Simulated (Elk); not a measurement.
# TiAu (Pm-3m) in Elk: equation of state, part 2 of 2

Elk 11.2.3 (patched build). Earlier steps stand in the parts before.

## (8) Equation of state, PBEsol

This step only gathers the single runs of the series.

Results:

- Equilibrium volume: 16.65 Å³/atom
- Bulk modulus: 160 GPa
- Pressure derivative of the bulk modulus: 4.8

Energy against volume, from the lowest point:
```tsv
volume (Å³/atom)	energy (meV/atom)
16.194	6.24
16.538	0.00
16.883	1.13
17.228	8.85
17.572	22.36
17.917	41.07
18.261	64.31
```

Spin-orbit coupling is left out, which matters for the levels of Au.

Time and hardware: the PBEsol single point behind this (2 atoms in its input) needed 5.4 min (wall time) on 2 threads of Arm Neoverse V1. The command was `OMP_NUM_THREADS=2 elk`. The host was shared with other jobs, which can slow a run.
